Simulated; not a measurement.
**Convergence of Nb₂N with the smearing width on a coarse mesh**

Theory: DFT PBE, scalar-relativistic, plane waves, PAW.

```yaml
crystal:
  lattice:
    - [5.33467, 0.00000, 0.00000]
    - [-2.66733, 4.61996, 0.00000]
    - [0.00000, 0.00000, 5.01212]
  atoms:
    - { symbol: Nb, position: [0.00000, 0.33417, 0.75230] }
    - { symbol: Nb, position: [0.33417, 0.00000, 0.75230] }
    - { symbol: Nb, position: [0.66583, 0.66583, 0.75230] }
    - { symbol: Nb, position: [0.00000, 0.66583, 0.24770] }
    - { symbol: Nb, position: [0.66583, 0.00000, 0.24770] }
    - { symbol: Nb, position: [0.33417, 0.33417, 0.24770] }
    - { symbol: N, position: [0.66667, 0.33333, 0.50000] }
    - { symbol: N, position: [0.33333, 0.66667, 0.50000] }
    - { symbol: N, position: [0.00000, 0.00000, 0.00000] }
```

```json
{
 "plane-wave cutoff": "420 eV",
 "Γ-centred k-mesh": "6×6×4",
 "spin treatment": "unpolarised"
}
```

The atoms are held and the smearing width on a coarse mesh is swept. Energies are extrapolated to zero smearing and count from the reference run, 12×12×8 Γ-centred mesh, Gaussian smearing 0.1 eV. The cell isn't necessarily relaxed at this level. Pressure is positive in compression.

```
rule, width (eV)  ΔE (meV/atom)  ΔF, free energy (meV/atom) P (GPa) largest change of a force component (eV/Å)
   Gaussian 0.01          -1.72                       -0.76    -3.06                                       0.075
   Gaussian 0.05          -1.76                       -1.13    -3.07                                       0.065
    Gaussian 0.1          -1.84                       -2.12    -3.08                                       0.050
    Gaussian 0.2          -2.30                       -5.40    -3.07                                       0.036
    Gaussian 0.4          -1.98                       -17.6    -2.91                                       0.049
```

Cost: 5 runs of about 1.5 core-minutes in all, on Intel Xeon Processor @ 2.50GHz (Skylake/Cascade Lake) (shared hosts).